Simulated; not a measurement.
# NbAs: the effect of functional

NbAs:

```
Nb As
1.0
    -1.71427    1.71427    5.80080
     1.71427   -1.71427    5.80080
     1.71427    1.71427   -5.80080
Nb As
2 2
Direct
  0.50000 0.00000 0.50000
  0.75000 0.75000 0.00000
  0.91600 0.41600 0.50000
  0.16600 0.16600 0.00000
```

The cell isn't the ideal one: volume scaled by 0.98.

Alike in all runs:

```yaml
Program: an electronic-structure code
Task: single point
Potentials_or_basis: all-electron LAPW, scalar-relativistic
Basis_error_allowed: 0.002 eV/atom
k_mesh: 11 × 11 × 11
Occupations: fermi-dirac, width 0.05 eV
Spin: no spin polarisation
```

| functional | cutoff | pressure (GPa) | largest force (eV/Å) |
| --- | --- | --- | --- |
| LDA | 250 eV (chosen from the basis error) | -2.1 | 0.30 |
| PBEsol | 251 eV (chosen from the basis error) | ? | ? |
| r2SCAN | 251 eV (chosen from the basis error) | 5.7 | 0.31 |

**Question.** What does the run with functional PBEsol give?

**Answer.** Pressure 1.2 GPa; largest force 0.31 eV/Å.

Wall-clock times with 4 atoms in the input: PBEsol single point, 2.1 min; LDA single point, 2.3 min; r2SCAN single point, 2.5 min. They ran on 2 threads of AMD EPYC 7R43 (Zen 3). This isn't a like-for-like benchmark. The hosts were shared, so the times are rough. The program was a development build.
